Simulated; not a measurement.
# Mo2C (P-3m1): a series of runs

Runs on Mo2C. Level: PBEsol. Tasks: density of states, phonons, elastic constants.

Everything below comes from runs of the program. Logs are shortened: lines on timing, memory, paths and dates and some standing lists are left out, and cuts for length are marked.

## 1. The crystal as given

The structure is trigonal, space group P-3m1 (No. 164). The conventional cell has a = 3.056 Å, b = 3.056 Å, c = 4.639 Å, α = 90.00°, β = 90.00°, γ = 120.00°. Mo (site symmetry 3m) has 3 C at 2.11 Å as nearest neighbours. Around C (site symmetry -3m) lie 6 Mo at 2.11 Å.

The cell comes from a database or a generator and needn't be the stable form of this composition.

## 2. Density of states, PBEsol

input.yaml

```yaml
crystal:
  lattice:
    - [3.0560497016, 0.0, 0.0]
    - [-1.5280248508, 2.6466166768, 0.0]
    - [0.0, 0.0, 4.63895685]
  atoms:
    - { symbol: Mo, position: [0.6666666667, 0.3333333333, 0.75023157] }
    - { symbol: Mo, position: [0.3333333333, 0.6666666667, 0.24976843] }
    - { symbol: C, position: [0.0, 0.0, 0.5] }
kpoints:
  mp_grid: { grid: [10, 10, 6] }
scf:
  occupations: { method: fermi_dirac, width: 0.05 }
hamiltonian:
  xc: pbesol
  pseudopotentials: { kind: all_electron, datasets: crystal }
output:
  forces: true
  stress: true
  eigenvalues: true
  dos: { projected: false, de: 0.2, e_range: [-10, 8] }
```

Potentials or basis: all-electron PAW datasets made for the crystal.

The run is started by

```console
dft run input.yaml --threads 2 --pin off --max-ram 8192MiB --backend cpu --events-out ev --progress --plain --runs-dir out
```

Log:

```text
Warning: RAYON_NUM_THREADS=2 ignored (pool sized by the plan → 2); use --threads N
hamiltonian.pseudopotentials.datasets: crystal makes datasets for this crystal and solves the spheres of its atoms anew in each pass: cutoff 360.0 eV, the density's 1440.0 eV; for an error of 0.50 meV an atom under PBE, 1.5 meV for the cell; an energy difference from a run of another recipe may be off by several times the error for the cell, under r2SCAN by more, where some 0.1 meV an atom stays at smaller errors; C in spheres of 0.915 Å, 4 of its electrons in bands; Mo in spheres of 1.191 Å, 14 of its electrons in bands
band count auto-derived: 25 (N_el = 32.0; filled up to band 16; 20 by the electrons, moments and atoms)
Engine: dft, aarch64-unknown-linux-gnu
Pseudopotentials: kind: all_electron
Pseudopotential: Mo, paw, valence charge 14, recommended cutoff 360 eV (normal), crystal/all_electron/pbesol/scalar/gaussian/Mo, Koelling and Harmon's equation, gaussian nucleus
Pseudopotential: C, paw, valence charge 4, recommended cutoff 360 eV (normal), crystal/all_electron/pbesol/scalar/gaussian/C, Koelling and Harmon's equation, gaussian nucleus
Functional definition: PBEsol
  exchange = pbesol_x
  correlation = pbesol_c
Crystal: 3 atoms, lattice volume = 37.521 Å³
Basis set: ecut = 360 eV, 579 PW (Γ), exchange–correlation on 40×40×60 points (8 copies of the dense FFT grid, shifted against one another)
Bands: 25, of which v1, the nominal top of the filled ones, is band 16 counted from 1 (15 counted from 0)
Symmetry: 12 space group operations
Space group: P-3m1 (ITA 164), of the structure as read, at distance tolerance 3.3e-5 Å
k-points: 72 of 600
Non-local potential: Mo, projectors of the file, l = 0: 2, l = 1: 2, l = 2: 2
Non-local potential: C, projectors of the file, l = 0: 1, l = 1: 1
PAW form: soft (Blöchl's): semilocal exchange-correlation on the pseudo side does not see the compensation charge
PAW one-centre angular grid: Mo, 590 points (default); XC on its mesh's 1835 points in the sphere
PAW one-centre angular grid: C, 110 points (default); XC on its mesh's 1941 points in the sphere
Initial density: superposition of atomic densities (neutral atoms: chi_scale 0, normalization atom)
Initial wavefunctions: pseudopotential atomic-orbital guess
Functional: x = pbesol(κ = 0.804, μ = 0.12345679012345678), c = pbesol(β = 0.046)
iter 1 solved again at ethr=5.26e-2 eV; its pass at ethr=1.00e-1 eV (dr2=1.68e1 eV) is discarded
SCF iter   1: F=—  HF=-221275.707312 eV  |F-HF|=—  |Δ(HF+E_count)|=         —  Δρ=1.81e-1  dr2=1.76e1  ethr=5.26e-2  ⟨swp⟩=2.0  Hψ=9348  notcnv=0
preconditioner: auto → none  [metal: Δε(μ)=0.027 eV  Ē_g=10.504 eV  σ=0.050 eV  W_gap=0.13  n_scr=8 (ndim 8)  ℏωp=24.2 eV  f_vac=0.000  D(μ)=2.14/eV (n_scr^D=22)  sad-step TF]
SCF iter   2: F=—  HF=-221272.117639 eV  |F-HF|=—  |Δ(HF+E_count)|=    3.59e0  Δρ=6.38e-2  dr2=2.04e0  ethr=5.26e-2  ⟨swp⟩=2.6  Hψ=3657  notcnv=0  defer=2
SCF iter   3: F=—  HF=-221271.643366 eV  |F-HF|=—  |Δ(HF+E_count)|=   4.74e-1  Δρ=3.34e-2  dr2=4.26e-1  ethr=6.39e-3  ⟨swp⟩=3.3  Hψ=4695  notcnv=0  defer=2
SCF iter   4: F=—  HF=-221271.622095 eV  |F-HF|=—  |Δ(HF+E_count)|=   2.13e-2  Δρ=1.12e-2  dr2=5.36e-2  ethr=1.33e-3  ⟨swp⟩=3.1  Hψ=4064  notcnv=0  defer=1
SCF iter   5: F=—  HF=-221271.619995 eV  |F-HF|=—  |Δ(HF+E_count)|=   2.10e-3  Δρ=6.44e-3  dr2=3.47e-2  ethr=1.68e-4  ⟨swp⟩=3.3  Hψ=5094  notcnv=0  defer=2
iter 6 solved again at ethr=9.65e-7 eV; its pass at ethr=1.09e-4 eV (dr2=3.09e-4 eV) is discarded
SCF iter   6: F=—  HF=-221271.613475 eV  |F-HF|=—  |Δ(HF+E_count)|=   6.52e-3  Δρ=9.35e-4  dr2=3.24e-4  ethr=9.65e-7  ⟨swp⟩=2.9  Hψ=8083  notcnv=0
SCF iter   7: F=—  HF=-221271.613364 eV  |F-HF|=—  |Δ(HF+E_count)|=   1.11e-4  Δρ=2.68e-4  dr2=3.05e-5  ethr=9.65e-7  ⟨swp⟩=3.0  Hψ=3220  notcnv=0
SCF iter   8: F=—  HF=-221271.613356 eV  |F-HF|=—  |Δ(HF+E_count)|=   8.30e-6  Δρ=9.67e-5  dr2=4.67e-6  ethr=9.53e-8  ⟨swp⟩=3.0  Hψ=3330  notcnv=0
SCF iter   9: F=-221271.613355 eV  HF=-221271.613355 eV  |F-HF|=1.02e-9  |Δ(HF+E_count)|=   9.55e-7  Δρ=9.46e-6  dr2=1.13e-8  ethr=1.46e-8  ⟨swp⟩=2.2  Hψ=3007  notcnv=0
SCF 1 converged in 9 iterations: F = -221271.613355 eV  dr2 = 1.13e-8
  Residual-converged pass: ⟨swp⟩=4.0  Hψ=4402  notcnv=0  max |occ|·‖R‖ = 6.4e-6 eV (tolerance 6.5e-6 eV)  dr2=1.00e-8  dr2_onsite=2.56e-8  max |Δocc| = 1.5e-9
SCF converged after 9 iterations
Free energy (F): -221271.613355 eV
Harris-Foulkes:  -221271.613355 eV  (|F-HF|=1.02e-9)
Internal energy: -221271.597378 eV  (E = F + TS)
E sigma→0 (E₀):  -221271.605366 eV
Entropy (-TS):   -0.015977 eV (-5.326 meV/atom)
Past the cutoff: the bands carry plane waves up to 1.75 times it, of which those up to 1.5 times it add -0.000211 eV an atom, each by itself; the spheres take 0.000169 eV an atom off the energy for waves past 1.75 times it
By the cutoff:   a pressure is off by up to 0.007 GPa (1.2 times the spheres' own share and the shells' term, over an atom's volume, and 0.004 GPa: a bound that held against runs at twice the plane waves)
Past the cutoffs: a stress includes 0.0012 GPa for waves and charges beyond them, in addition to the slope of what the spheres take
In the spheres:  the bands' charges fall short by 1.2e-6 e at most (sound up to 1e-3)
Fermi energy:    21.700562 eV
--- Per-component energies (eV) ---
  E_band       = -53.282279
  E_kinetic    = 774.674714
  E_local      = -1334.606800  (includes V_loc(G=0)·N_el)
  E_nonlocal   = 120.932108
  E_hartree    = 651.810533
  E_xc         = -314.291588
  E_vxc        = -411.084489  (∫ρ·V_xc dr)
  E_paw        = -222371.991667  (= ΣΔE_a)
  E_vpaw       = -5074.901283  (= ΣTr[D̂ρ^β])
  E_ewald      = -3366.207619
  E_smearing   = -0.015977  (= −TS)
  E_closure    = 4568.082940  (closes the sum)
  Σ components = -221271.613355   (vs F -221271.613355, Δ=0.00e0)
  The terms above E_closure are by the made datasets' own strengths, without shells solved beside the bands.
--- Forces (eV/Å), atoms counted from 1 ---
  atom   1  Mo     0.00000000    -0.00000000    -0.12379138
  atom   2  Mo     0.00000000     0.00000000     0.12379138
  atom   3  C      0.00000000     0.00000000     0.00000000
  max |Σ_I F_I| component: 1.31e-31 eV/Å
--- Stress (GPa, compression-positive) ---
       -6.535534       0.000000       0.000000
        0.000000      -6.535534      -0.000000
        0.000000      -0.000000      -4.465132
  P = ⅓ Tr σ = -5.8454 GPa (-58.454 kbar)
--- Band table (eV; the first three rows and the last of 72) ---
  k-point 0: bands = ["-39.7601", "-39.5938", "-14.3488", "-13.6270", "-13.6270", "-13.4777", "-13.4777", "-13.3259", "8.6864", "14.4705", "16.7015", "16.7015", "19.2336", "20.4302", "20.4665", "20.4665", "20.6620", "20.6620", "22.2705", "22.2705", "23.7485", "28.6167"]
  k-point 1: bands = ["-39.7492", "-39.6050", "-14.2850", "-13.6170", "-13.6170", "-13.4878", "-13.4878", "-13.3974", "8.7847", "14.4132", "16.6174", "16.6174", "19.1804", "20.1849", "20.1887", "20.1887", "20.9947", "20.9947", "22.6167", "22.6167", "24.2178", "28.1000"]
  k-point 2: bands = ["-39.7193", "-39.6355", "-14.1098", "-13.5899", "-13.5899", "-13.5882", "-13.5152", "-13.5152", "8.9939", "14.2695", "16.4708", "16.4708", "19.0916", "19.7904", "19.7904", "19.8408", "21.8093", "21.8093", "23.0585", "23.0585", "25.0194", "27.0863"]
  k-point 71: bands = ["-39.6078", "-39.6062", "-14.1739", "-14.1603", "-13.9624", "-13.9005", "-13.5026", "-13.4998", "9.9175", "15.2916", "15.4558", "16.6496", "19.2225", "19.5053", "19.5449", "21.0092", "21.9460", "22.7251", "24.5577", "25.0248", "26.6751", "27.1926"]
```

dos.tsv:

```text
# E-E_F[eV]	g_bin_mean(E)[states/eV]	N(E)
# format = dft-dos/2
# fermi_ev = 21.700562
# fermi_mp_grid = 10 10 6
# fermi_mp_shift = 0 0 0
# levels_not_solved_further = solved_sites
# tetrahedron_fermi_ev = 21.744733
# levels_read_in_place: this table is built on the levels of the run's own state as they stand, and no solve holds the run's band table (levels_not_solved_further names the reason, in the words of bands.not_solved_further in the JSON report). Each level is converged only as far as the self-consistency loop (at a density that was read, or that a workflow's scf step handed on, the one solve at it), or a further solve at its close, took it, and the bands are not shown to hold every level, so a level may be missing and a value may be a higher level than its place says. The run's notice product_built_on_unsolved_table says the same. The notice band_table_not_solved_further in this run's record says why the table was not solved and what to do about it.
# g_bin_mean(E): the states in a bin one row spacing wide, centred on E, divided by that spacing. States that the method places at a single energy (under output.dos.method: tetrahedron, those of a tetrahedron whose four corners have one energy) are counted whole in the row whose bin holds that energy (on the edge of two bins, in the lower row). The sum of g_bin_mean over a run of rows, times the row spacing, is the number of states from half a spacing under the first of them to half a spacing over the last (a plain sum, not the trapezoid rule).
-10.000000	0.000000e0	1.800000e1
-9.800000	0.000000e0	1.800000e1
-9.600000	0.000000e0	1.800000e1
-9.400000	0.000000e0	1.800000e1
-9.200000	0.000000e0	1.800000e1
-9.000000	0.000000e0	1.800000e1
[... 83 lines left out ...]
7.800000	1.385379e0	4.561984e1
8.000000	1.205381e0	4.587824e1
```

It took 7.8 s on 2 threads of Arm Neoverse V2, shared host; peak memory 0.55 GiB.

What came out:

```
Free energy            : -221271.6134 eV
Pressure               : -5.8 GPa
Largest force          : 0.124 eV/Å
Band gap on the k mesh : none (metal or under the smearing width)
```

Forces in eV/Å, atoms in the order of the input:
```
Mo   0.000  0.000 -0.124
Mo   0.000  0.000  0.124
C    0.000  0.000  0.000
```

Levels at points of the mesh, in eV from the Fermi level:
```
             k point  band 14  band 15  band 16  band 17  band 18  band 19
  (0.00, 0.00, 0.00)    -1.27    -1.23    -1.23    -1.04    -1.04     0.57
 (0.00, 0.00, -0.50)    -2.07    -2.07    -2.00     0.75     0.75     1.34
 (0.00, -0.50, 0.00)    -2.66    -1.24     1.17     2.00     2.52     2.59
(0.00, -0.50, -0.50)    -1.81    -1.45    -0.38     0.70     1.55     2.06
```

States per cell in windows of 0.5 eV (zero at the Fermi level; states under -8 eV left out):
| from (eV) | total |
| --- | --- |
| -8.0 | 0.00 |
| -7.5 | 0.25 |
| -7.0 | 1.28 |
| -6.5 | 0.56 |
| -6.0 | 1.08 |
| -5.5 | 2.26 |
| -5.0 | 0.61 |
| -4.5 | 0.28 |
| -4.0 | 0.61 |
| -3.5 | 1.01 |
| -3.0 | 1.50 |
| -2.5 | 1.21 |
| -2.0 | 1.21 |
| -1.5 | 0.76 |
| -1.0 | 0.63 |
| -0.5 | 0.69 |
| 0.0 | 0.97 |
| 0.5 | 1.28 |
| 1.0 | 1.63 |
| 1.5 | 1.64 |
| 2.0 | 1.30 |
| 2.5 | 0.93 |
| 3.0 | 0.54 |
| 3.5 | 0.61 |
| 4.0 | 1.09 |
| 4.5 | 0.40 |
| 5.0 | 0.76 |
| 5.5 | 0.72 |
| 6.0 | 0.57 |
| 6.5 | 0.47 |
| 7.0 | 0.39 |
| 7.5 | 0.64 |

Caveat: the program warned that the printed levels may be off, so bands, gaps and densities of states are rough.

## 3. Phonons, PBEsol

input.yaml, as its differences from that of step 2:

```diff
@@ -15,7 +15,6 @@
   xc: pbesol
-  pseudopotentials: { kind: all_electron, datasets: crystal }
-output:
-  forces: true
-  stress: true
-  eigenvalues: true
-  dos: { projected: false, de: 0.2, e_range: [-10, 8] }
+  pseudopotentials: { kind: all_electron, lapw: { basis_error: 0.002 } }
+output: {}
+phonons:
+  method: fd
+  supercell: [1, 1, 1]
```

Potentials or basis: all-electron LAPW, scalar-relativistic.

The run is started by

```console
dft run input.yaml --threads 2 --pin off --max-ram 8192MiB --backend cpu --events-out ev --progress --plain --runs-dir out
```

Log:

```text
Warning: RAYON_NUM_THREADS=2 ignored (pool sized by the plan → 2); use --threads N
LAPW: plane waves up to 9.182 Å⁻¹, error target 2.0e-3 eV per atom; small_component_spin mean_spin; C in spheres of 0.882 Å, 6 of its electrons in bands, Dirac shells []; Mo in spheres of 1.167 Å, 32 of its electrons in bands, Dirac shells [] (how accurate: hamiltonian.pseudopotentials.lapw.basis_error, Limitations)
[... 2 set-up lines as earlier in the session ...]
Pseudopotential: Mo, LAPW, valence charge 32, lapw/all_electron/scalar/gaussian/Mo, Koelling and Harmon's equation, gaussian nucleus
Pseudopotential: C, LAPW, valence charge 6, lapw/all_electron/scalar/gaussian/C, Koelling and Harmon's equation, gaussian nucleus
[... 2 set-up lines as earlier in the session ...]
[... 96 lines left out ...]
  k-point 71: bands = ["-451.2671", "-451.2671", "-354.2354", "-354.2354", "-354.2338", "-354.2338", "-354.2338", "-354.2338", "-243.4956", "-196.4020", "-196.4020", "-196.4019", "-196.4019", "-196.4019", "-196.4019", "-196.3938", "-196.3938", "-196.3938", "-196.3938", "-39.6079", "-39.6063", "-14.1739", "-14.1604", "-13.9625", "-13.9006", "-13.5027", "-13.4999", "9.9174", "15.2916", "15.4558", "16.6496", "19.2225", "19.5053", "19.5450", "21.0092", "21.9461", "22.7251", "24.5577", "25.0249", "26.6752", "27.1926", "29.2808"]
--- Phonons: 3 displaced members + reference (amplitude 0.01 Å, Σ member SCF iterations 27) ---
  symmetry images taken by strict's conditions (phonons.symmetry_images: auto; settled by no image being taken that strict refuses)
  ASR residual: 1.534e-3 → 0.000e0 eV/Å²; symmetrization residual: 8.570e-4 eV/Å²
  largest component of a force at the reference: 1.2e-1 eV/Å
  ASR residual per site (eV/Å²): 6.95e-4 6.95e-4 1.53e-3
  Γ frequencies (cm⁻¹): 0.00 0.00 0.00 180.97 180.97 280.52 603.98 603.98 609.60
  density of states and harmonic sums: on the 23×23×13 q-mesh, interpolated from the force constants of a 1×1×1 supercell (no non-analytic term)
  largest difference from the sums on the solved wave vectors: F 4.41e-1 eV, S 6.99e-4 and C_V 2.58e-4 eV/K
  zero-point energy: 0.173976 eV/cell   skipped modes (ω ≤ 0): 3   left out of the sums: 4.85e-5 of the cell's modes: C_V's classical limit lies that fraction below 3 k_B per atom; for a crystal, a wire or a layer, F and S can be off by more, and a phonons.interpolated_qmesh denser along its periods is the remedy for the sampling
```

phdos.tsv:

```text
# omega_inv_cm	omega_thz	g_bin_mean(omega)[modes/inv_cm]
# format = dft-phdos/2
# interpolated_qmesh = 23 23 13
# force_constants_supercell = 1 1 1
# lo_to_splitting: not included (the non-analytic LO-TO correction is not applied to the interpolated dynamical matrix; polar crystals: no LO-TO splitting at GAMMA, and LO and other optical branches, acoustic branches and sound speeds, and with them the density of states and the thermodynamics, can be off between the wave vectors that the force constants were sampled on, most near GAMMA; a larger extent of the force constants narrows that region and is not shown to mend the acoustic slopes)
# g_bin_mean(omega): the modes in a bin one row spacing wide, centred on omega, divided by that spacing. A flat band (one whose frequency is the same at every q-point) is counted whole in the row whose bin holds it (on the edge of two bins, in the lower row). The modes of the run's own cell are the sum of g_bin_mean times the row spacing in inv_cm (a plain sum, not the trapezoid rule); for a one-atom cell on a GAMMA-only q-mesh every row is zero, so that sum is 0, not 3
0.000000	0.000000	2.906642e-8
1.222102	0.036638	7.557269e-7
2.444203	0.073275	2.848509e-6
3.666305	0.109913	6.336480e-6
4.888407	0.146551	1.121964e-5
6.110509	0.183188	1.749799e-5
[... 493 lines left out ...]
609.828753	18.282206	1.803007e-2
611.050854	18.318844	2.839539e-3
```

phthermo.tsv:

```text
# format = dft-phthermo/1
# interpolated_qmesh = 23 23 13
# force_constants_supercell = 1 1 1
# non_analytic_term = not included (the non-analytic LO-TO correction is not applied to the interpolated dynamical matrix; polar crystals: no LO-TO splitting at GAMMA, and LO and other optical branches, acoustic branches and sound speeds, and with them the density of states and the thermodynamics, can be off between the wave vectors that the force constants were sampled on, most near GAMMA; a larger extent of the force constants narrows that region and is not shown to mend the acoustic slopes)
# zero_point_energy_ev = 1.7397606763e-1
# n_skipped_modes = 3
# share_of_modes_left_out = 4.8470747904e-5
# rigid_motions_known_by = geometry
# t_k	f_vib_ev	s_ev_per_k	c_v_ev_per_k
0.0000	1.7397606763e-1	0.0000000000e0	0.0000000000e0
10.0000	1.7397571452e-1	1.7220626021e-7	6.1837938485e-7
20.0000	1.7396765053e-1	1.8586004189e-6	6.2975386581e-6
30.0000	1.7392557608e-1	7.4635308707e-6	2.5719156128e-5
40.0000	1.7379610249e-1	1.9662384118e-5	6.3643656261e-5
50.0000	1.7350814274e-1	3.9046860615e-5	1.1297838660e-4
[... 93 lines left out ...]
990.0000	-7.6153257597e-1	1.5634363689e-3	7.5722652939e-4
1000.0000	-7.7720506126e-1	1.5710485285e-3	7.5757936793e-4
```

Run time: 3.6 min. Hardware: 2 threads of Arm Neoverse V2, shared host; peak memory 0.74 GiB.

Results:

```yaml
Free_energy: -221271.6114 eV
Largest_force: 0.124 eV/Å
Band_gap_on_the_k_mesh: none (metal or under the smearing width)
Highest_phonon_frequency_at_Γ: 610 cm⁻¹
```

Forces on the atoms (eV/Å):
```
Mo   0.000  0.000 -0.124
Mo   0.000  0.000  0.124
C    0.000  0.000  0.000
```

Phonon frequencies in cm⁻¹ (negative: imaginary):
```tsv
q point	frequencies
(0.000, 0.000, 0.000)	0 0 0 181 181 281 604 604 610
```

Caveat: a metal's response needs a denser mesh; the program listed the state as in doubt.

(Continued in part 2 of 2.)
